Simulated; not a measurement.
What is wrong with this input? (C)

Someone meant to compute C with LDA, plane waves and PAW and wrote this input.

```yaml
crystal:
  lattice:
    - [1.22804797, -2.12706182, 0.0]
    - [1.22804797, 2.12706182, 0.0]
    - [0.0, 0.0, 7.17326776]
  atoms:
    - { symbol: C, position: [0.08337946, 0.91662054, 0.7531376] }
    - { symbol: C, position: [0.58337946, 0.41662054, 0.2468624] }
    - { symbol: C, position: [0.91662054, 0.08337946, 0.2468624] }
    - { symbol: C, position: [0.41662054, 0.58337946, 0.7531376] }
basis:
  ecutwfc: 110
kpoints:
  mp_grid: { grid: [18, 18, 6] }
hamiltonian:
  xc: lda
scf:
  occupations: { method: gaussian, width: 0.1 }
  max_iter: 73
output:
  forces: true
  stress: true
  eigenvalues: true
```

Command:

```bash
dft run input.yaml --threads 1 --pin off --max-ram 2560MiB --backend cpu --events-out ev --progress --plain --runs-dir out
```

The program printed (HF is the Harris–Foulkes energy, dr2 the density residual in eV):

```text
Warning: basis.ecutwfc = 110 eV is below the records' recommended 420 eV, and the density's cutoff is lower with it unless basis.ecutrho_ratio is high enough to keep the records' density cutoff: compare with a run at a higher cutoff
Pseudopotential: C, paw, valence charge 4, recommended cutoff 420 eV (normal)
Crystal: 4 atoms, lattice volume = 37.475 Å³
Basis set: ecut = 110 eV, 97 PW (Γ)
Bands: 12, of which v1, the nominal top of the filled ones, is band 8 counted from 1 (7 counted from 0)
Symmetry: 8 space group operations
Space group: Cmme (ITA 67), of the structure as read, at distance tolerance 3.3e-5 Å
k-points: 364 of 1944
PAW frozen core: C, regenerated for the run's functional, and the local potential with it (the file was generated under x = pbe(κ = 0.804, μ = 0.2195), c = pbe(β = 0.0667))
Initial density: superposition of atomic densities, corrected by the library's trained network
SCF iter   1: HF=-942.654274 eV  Δρ=1.63e-1  dr2=5.48e0
SCF iter   2: HF=-940.300000 eV  Δρ=7.26e-2  dr2=7.79e-1
SCF iter   3: HF=-939.964029 eV  Δρ=1.02e-2  dr2=1.26e-2
SCF iter   4: HF=-939.961829 eV  Δρ=1.27e-3  dr2=3.45e-3
SCF iter   5: HF=-939.960957 eV  Δρ=5.03e-4  dr2=1.43e-4
SCF iter   6: HF=-939.960921 eV  Δρ=5.97e-5  dr2=2.39e-6
SCF iter   7: HF=-939.960920 eV  Δρ=4.79e-6  dr2=7.16e-9
SCF iter   8: F=-939.960920 eV  HF=-939.960920 eV  Δρ=1.11e-6  dr2=5.11e-10
SCF 1 converged in 8 iterations: F = -939.960920 eV  dr2 = 5.11e-10
SCF converged after 8 iterations
Free energy (F): -939.960920 eV
E sigma→0 (E₀):  -939.960771 eV
Entropy (-TS):   -0.000298 eV (-0.075 meV/atom)
Fermi energy:    8.039908 eV
--- Forces (eV/Å), atoms counted from 1 ---
  atom   1  C      0.00000000     0.02441921    -0.07308641
  atom   2  C      0.00000000     0.02441921     0.07308641
  atom   3  C     -0.00000000    -0.02441921     0.07308641
  atom   4  C     -0.00000000    -0.02441921    -0.07308641
--- Stress (GPa, compression-positive) ---
       17.942514      -0.000000       0.000000
       -0.000000      17.069286      -0.000000
        0.000000      -0.000000      -3.461069
  P = ⅓ Tr σ = 10.5169 GPa (105.169 kbar)
```

Problem. The run finished without an error. What is wrong all the same?

Solution. The fault is a cutoff far under the potentials' need. The plane waves can't represent the pseudo-wavefunctions. The cure is the recommended cutoff.

Mended input, as a difference (which also takes the iteration limit of the reference run):

```diff
 basis:
-  ecutwfc: 110
+  ecutwfc: 420
 scf:
-  max_iter: 73
```

The mended run converges, with a pressure of -3.92 GPa, a largest force of 0.026 eV/Å, a gap on the mesh of 0.02 eV. The faulty run's energy lay 7.99 eV per atom higher.

The mended run took 24 s on 1 thread of AMD EPYC (Zen 3), with other jobs on the host, peak memory 0.43 GiB.

This form isn't the element's structure at ambient conditions.